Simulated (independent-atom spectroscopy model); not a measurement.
Calculated thin-foil intensities (RBEB ionisation, xraylib yields and rates) for an ideal detector. Only a fixed set of main lines is modelled (Kα, Kβ; from Sc Lℓ, Lη, Lα, Lβ1-4,6,15, Lγ1-3; from Gd Mα and Mβ, which are rough), and Siegbahn partners within 80 eV are merged at their weighted mean. Lines under 0.5 % are left out. Conditions: 300 keV beam, spectrum up to 20 keV.

Q: Which composition gives this spectrum?

| energy (keV) | relative intensity |
| --- | --- |
| 0.395 | 7.3 |
| 0.401 | 2.6 |
| 0.452 | 17.8 |
| 0.458 | 6.6 |
| 0.525 | 100.0 |
| 0.529 | 2.4 |
| 1.254 | 30.2 |
| 4.509 | 83.8 |
| 4.932 | 10.9 |

In this model the signal per atom, relative to the largest, is 1.00 for the peak at 4.509, 0.477 for the peak at 0.525, 0.721 for the peak at 1.254.

A. Mg₃Ti₂O₇
B. MgTi₂O₅
C. MgTi₄O₈
D. Mg₂TiO₄

A: B. Assignments: 0.395 Ti Lℓ, 0.401 Ti Lη, 0.452 Ti Lα1,2, 0.458 Ti Lβ1, 0.525 O Kα1,2, 0.529 Ti Lβ3,4, 1.254 Mg Kα1,2, 4.509 Ti Kα1,2, 4.932 Ti Kβ1,3. Intensity over signal per atom gives Ti 83.8/1.00 ≈ 84, O 100.0/0.477 ≈ 210, Mg 30.2/0.721 ≈ 42, in the ratio 2 : 5 : 1.
